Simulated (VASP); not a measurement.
# HfS2 (P-3m1) in VASP: notebook, part 2 of 2

VASP 6.6.1. The steps go on from the part before.

## 3. Single point, PBE

INCAR

```
SYSTEM = HfS2
  ALGO = Normal
  EDIFF = 1E-7
  ENCUT = 520
  GGA = PE
  ISIF = 2
  ISMEAR = -1
  LASPH = .TRUE.
  LCHARG = .FALSE.
  LREAL = .FALSE.
  LWAVE = .FALSE.
  NBANDS = 18
  NELM = 60
  PREC = Accurate
  SIGMA = 0.05
```

KPOINTS

```
k-points
0
G
  8 8 5
  0 0 0
```

POSCAR

```
HfS2
1.0
    3.6396641800      0.0000000000      0.0000000000
   -1.8198320900      3.1520416411      0.0000000000
    0.0000000000      0.0000000000      6.0555624700
Hf S
1 2
Direct
    0.0000000000      0.0000000000      0.0000000000
    0.3333333333      0.6666666667      0.2360479500
    0.6666666667      0.3333333333      0.7639520500
```

Potentials or basis: VASP PAW PBE potentials, release 64 (Hf_pv, S).

Run with:

```console
$ cat potpaw_PBE.64/Hf_pv/POTCAR potpaw_PBE.64/S/POTCAR > POTCAR
$ mpirun -np 1 vasp_std > vasp.out
```

OUTCAR:

```text
SYSTEM = HfS2
   EDIFF = 1E-7
   ENCUT = 520
   GGA = PE
   ISIF = 2
   ISMEAR = -1
   LASPH = .TRUE.
   LREAL = .FALSE.
   NELM = 60
   PREC = Accurate

 ion  position               nearest neighbor table
   1  0.000  0.000  0.000-   2 2.54   3 2.54   2 2.54   3 2.54   3 2.54   2 2.54
   2  0.333  0.667  0.236-   1 2.54   1 2.54   1 2.54
   3  0.667  0.333  0.764-   1 2.54   1 2.54   1 2.54

  LATTYP: Found a hexagonal cell.
 ALAT       =     3.6396641800
 C/A-ratio  =     1.6637695596

  Lattice vectors:

 A1 = (   3.6396641800,   0.0000000000,   0.0000000000)
 A2 = (  -1.8198320900,   3.1520416411,   0.0000000000)
 A3 = (   0.0000000000,   0.0000000000,   6.0555624700)

Analysis of symmetry for initial positions (statically):
=====================================================================
 Subroutine PRICEL returns:
 Original cell was already a primitive cell.

 Routine SETGRP: Setting up the symmetry group for a
 hexagonal supercell.

 Subroutine GETGRP returns: Found 12 space group operations
 (whereof 12 operations were pure point group operations)
 out of a pool of 24 trial point group operations.

The static configuration has the point symmetry D_3d.

[... 178 lines left out ...]
 E-fermi :   3.4681     XC(G=0):  -9.4164

 val. band max:        2.8591555590   @ k =   0.1250  -0.0000   0.0000
 cond. band min:       4.0786083047   @ k =   0.5000  -0.0000   0.4000
 fundamental gap:      1.2194527457
 Fermi energy:         3.4680782205

 k-point     1 :       0.0000    0.0000    0.0000
  band No.  band energies     occupation
      1     -27.8211      2.00000
      2     -27.7059      2.00000
      3     -27.7059      2.00000
      4     -10.1114      2.00000
      5      -8.4636      2.00000
      6      -1.6727      2.00000
[... 817 lines left out ...]
      5      -8.5003      2.00000
      6      -1.2589      2.00000
[... 10 lines left out ...]
     17      10.6707      0.00000
     18      11.1374      0.00000

------------------------ aborting loop because EDIFF is reached ----------------------------------------

  FORCE on cell =-STRESS in cart. coord.  units (eV):
  Direction    XX          YY          ZZ          XY          YZ          ZX
  --------------------------------------------------------------------------------------
  -------------------------------------------------------------------------------------
  Total        0.4249496      0.4249496      0.8459297      0.0000000      0.0000000     -0.0000000
  in kB        9.8003209      9.8003209     19.5090942      0.0000000      0.0000000     -0.0000000
  external PRESSURE =      13.0365787 kB  Pullay stress =       0.0000000 kB

 VOLUME and BASIS-vectors are now :
 -----------------------------------------------------------------------------
  energy-cutoff  :      520.00
  volume of cell :       69.47
      direct lattice vectors                 reciprocal lattice vectors
     3.639664180  0.000000000  0.000000000     0.274750623  0.158627346  0.000000000
    -1.819832090  3.152041641  0.000000000     0.000000000  0.317254692  0.000000000
     0.000000000  0.000000000  6.055562470     0.000000000  0.000000000  0.165137426

 POSITION                                       TOTAL-FORCE (eV/Angst)
 -----------------------------------------------------------------------------------
      0.00000      0.00000      0.00000        -0.000000      0.000000      0.000000
     -0.00000      2.10136      1.42940         0.000000      0.000000      0.149312
      1.81983      1.05068      4.62616         0.000000     -0.000000     -0.149312
 -----------------------------------------------------------------------------------
    total drift:                                0.000000     -0.000000     -0.000000

  FREE ENERGIE OF THE ION-ELECTRON SYSTEM (eV)
  ---------------------------------------------------
  free  energy   TOTEN  =       -22.9097197100 eV

  energy  without entropy=      -22.9097193051  energy(sigma->0) =      -22.90971951
```

Run time: 27 s. Hardware: 1 thread of Intel Xeon Platinum 8559C (Emerald Rapids), shared host; peak memory 0.2 GiB.

Results:

```
Free energy            : -22.9097 eV
Pressure               : 1.3 GPa
Largest force          : 0.149 eV/Å
Band gap on the k mesh : 1.22 eV, indirect (least direct gap 1.93 eV)
```

Forces on the atoms (eV/Å):
```
Hf   0.000  0.000  0.000
S    0.000  0.000  0.149
S    0.000  0.000 -0.149
```

Levels at points of the mesh, in eV from the valence-band top:
| k point | band 8 | band 9 | band 10 | band 11 | band 12 | band 13 | band 14 | band 15 |
| --- | --- | --- | --- | --- | --- | --- | --- | --- |
| (0.00, 0.00, 0.00) | -2.73 | -0.06 | -0.03 | -0.03 | 2.04 | 2.04 | 2.72 | 5.55 |
| (0.50, 0.00, 0.00) | -2.42 | -2.37 | -1.74 | -1.22 | 1.34 | 4.08 | 4.09 | 6.39 |

Caveat: spin-orbit coupling is left out, which moves the levels of the heavy elements; an odd mesh through Γ misses points on the zone boundary, where band edges often lie; this functional lacks dispersion, which binds the layers, so the pressure and a relaxed spacing across them are unreliable.

## 4. Single point, PBE (atoms moved at random, drawn with an rms of 0.05 Å)

INCAR

```
ALGO     = Normal         # electronic algorithm
EDIFF    = 1E-7           # SCF threshold, eV
ENCUT    = 520            # plane-wave cutoff, eV
GGA      = PE             # functional
ISIF     = 2              # what is computed and relaxed
ISMEAR   = -1             # smearing method
LASPH    = True           # aspherical terms in the spheres
LCHARG   = False          # write CHGCAR
LREAL    = False          # projectors in reciprocal space
LWAVE    = False          # write WAVECAR
NBANDS   = 18             # bands
NELM     = 60             # most SCF steps
PREC     = Accurate       # precision mode
SIGMA    = 0.05           # smearing width, eV
```

KPOINTS

```
k-points
0
Gamma
  8 8 5
```

POSCAR

```
HfS2
1.0
    3.6396641800      0.0000000000      0.0000000000
   -1.8198320900      3.1520416411      0.0000000000
    0.0000000000      0.0000000000      6.0555624700
Hf S
1 2
Direct
   -0.0008010000     -0.0257780000      0.0074280000
    0.3306800000      0.6486160000      0.2380870000
    0.6533420000      0.3243540000      0.7557940000
```

Potentials or basis: VASP PAW PBE potentials, release 64 (Hf_pv, S).

Run with:

```console
$ cat potpaw_PBE.64/Hf_pv/POTCAR potpaw_PBE.64/S/POTCAR > POTCAR
$ mpirun -np 1 vasp_std > vasp.out
```

OUTCAR:

```text
EDIFF = 1E-7
   ENCUT = 520
   GGA = PE
   ISIF = 2
   ISMEAR = -1
   LASPH = True
   LREAL = False
   NELM = 60
   PREC = Accurate

 ion  position               nearest neighbor table
   1  0.999  0.974  0.007-   2 2.50   2 2.53   2 2.54   3 2.55   3 2.57   3 2.67
   2  0.331  0.649  0.238-   1 2.50   1 2.53   1 2.54
   3  0.653  0.324  0.756-   1 2.55   1 2.57   1 2.67

  LATTYP: Found a hexagonal cell.
 ALAT       =     3.6396641800
 C/A-ratio  =     1.6637695596

  Lattice vectors:
[... 1057 lines left out ...]

  FORCE on cell =-STRESS in cart. coord.  units (eV):
  Direction    XX          YY          ZZ          XY          YZ          ZX
  --------------------------------------------------------------------------------------
  -------------------------------------------------------------------------------------
  Total       -0.0377448     -0.0571055     -0.1171410      0.0348645      0.1687984     -0.3764318
  in kB       -0.8704829     -1.3169842     -2.7015412      0.8040568      3.8928812     -8.6813878
  external PRESSURE =      -1.6296694 kB  Pullay stress =       0.0000000 kB

 VOLUME and BASIS-vectors are now :
 -----------------------------------------------------------------------------
  energy-cutoff  :      520.00
  volume of cell :       69.47
      direct lattice vectors                 reciprocal lattice vectors
     3.639664180  0.000000000  0.000000000     0.274750623  0.158627346  0.000000000
    -1.819832090  3.152041641  0.000000000     0.000000000  0.317254692  0.000000000
     0.000000000  0.000000000  6.055562470     0.000000000  0.000000000  0.165137426

 POSITION                                       TOTAL-FORCE (eV/Angst)
 -----------------------------------------------------------------------------------
      1.86383      3.07079      0.04498        -0.091807      0.094527     -0.940141
      0.02319      2.04446      1.44175        -0.086335      0.011313      0.285185
      1.78768      1.02238      4.57676         0.178142     -0.105840      0.654956
 -----------------------------------------------------------------------------------
    total drift:                                0.000110     -0.000005      0.000024

  FREE ENERGIE OF THE ION-ELECTRON SYSTEM (eV)
  ---------------------------------------------------
  free  energy   TOTEN  =       -22.8672948443 eV

  energy  without entropy=      -22.8672942619  energy(sigma->0) =      -22.86729455
```

Run time: 1.9 min. Hardware: 1 thread of Intel Xeon Platinum 8559C (Emerald Rapids), shared host; peak memory 0.32 GiB.

What came out:

- Free energy: -22.8673 eV
- Pressure: -0.2 GPa
- Largest force: 0.949 eV/Å
- Band gap on the k mesh: 1.15 eV, indirect (least direct gap 1.94 eV)

Forces on the atoms (eV/Å):
```
Hf  -0.092  0.095 -0.940
S   -0.086  0.011  0.285
S    0.178 -0.106  0.655
```

Caveat: spin-orbit coupling is left out, which moves the levels of the heavy elements; an odd mesh through Γ misses points on the zone boundary, where band edges often lie.

## 5. The runs side by side

| level | cell | ladder | gap on the mesh (eV) | pressure (GPa) | largest force (eV/Å) |
| --- | --- | --- | --- | --- | --- |
| PBEsol | as given | free | 1.13 | -1.9 | 0.07 |
| PBE | as given | - | 1.22 | 1.3 | 0.15 |
| PBE | atoms moved at random, drawn with an rms of 0.05 Å | - | 1.15 | -0.2 | 0.95 |

Alike in all rows: task single point; potentials or basis VASP PAW PBE potentials, release 64 (Hf_pv, S); no spin polarisation; k mesh 8 × 8 × 5; cutoff (eV) 520; smearing fermi-dirac 0.05 eV.

Caveats: spin-orbit coupling is left out, which moves the levels of the heavy elements; an odd mesh through Γ misses points on the zone boundary, where band edges often lie; this functional lacks dispersion, which binds the layers, so the pressure and a relaxed spacing across them are unreliable (some runs); the PAW data sets were made with another functional, which shifts forces and pressure a little (some runs).

Absolute energies hang on the potentials; compare differences alone.

## 6. How close it comes

Step 2. The gap isn't set beside the measured one, since this odd mesh misses points on the zone boundary.

Step 3. The gap isn't set beside the measured one, since this odd mesh misses points on the zone boundary.
